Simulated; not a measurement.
## In3GaN4: moving N off its site

In3GaN4, P3m1, a = 3.455 Å, c = 11.249 Å. The structure is a Materials Project entry; whether it is the stable form wasn't checked. The program: r2SCAN, PAW, 500 eV, Γ-centred 12×12×4 mesh on 8 atoms, Gaussian smearing 0.03 eV; no spin polarisation.

```
In Ga N
1.0
     3.45510    0.00000    0.00000
    -1.72755    2.99221    0.00000
     0.00000    0.00000   11.24860
In Ga N
3 1 4
Direct
  0.00000 0.00000 0.74955
  0.33333 0.66667 0.00903
  0.33333 0.66667 0.48987
  0.00000 0.00000 0.24651
  0.00000 0.00000 0.07517
  0.00000 0.00000 0.55768
  0.33333 0.66667 0.29583
  0.33333 0.66667 0.81715
```

Atom 7 (N) moves by x along the unit vector (0.000, -0.626, -0.779), with its periodic images; all else is held. y is the free energy of the cell over the start, F the force along the path summed over the moved atoms.

```
 x (Å) y (meV) F (eV/Å)
-0.300        ?         ?
-0.150    136.9      1.85
 0.000      0.0      0.00
 0.075     34.0     -0.91
 0.225    310.6     -2.82
 0.300    562.0     -3.90
```

Problem. Fit y = c2 x² + c3 x³ + c4 x⁴ to the energies of the other rows, give the force constant, and predict energy and force of the missing row.

Solution. Least squares on the rows shown. y = 6007.0 x² − 81.879 x³ + 2909.6 x⁴. The force constant is 2 c2 = 12.0 eV/Å² (for all images moving together, not for a lone atom). The force −dy/dx at the missing row is 3.94 eV/Å (computed 3.95). At x = -0.300 the fit asked for gives 566.4 meV. The run gave 568.1 meV, so the fit is 1.7 meV too low, a small miss on the scale of the series. The form still works here, 33 % of the fitted range beyond its end.

Time and hardware: 6 of the runs behind this (r2SCAN single point; inputs of 8 atoms) needed 88 s to 2.1 min of wall time each (median 1.7 min), on 2 threads of Arm Neoverse V1 or Intel Xeon at 2.5 GHz (Skylake/Cascade Lake). Launch command: `dft run input.yaml --threads 2 --pin off --max-ram 5120MiB --backend cpu --events-out ev --progress --plain --runs-dir out`. The hosts were shared, and the program was a development build.
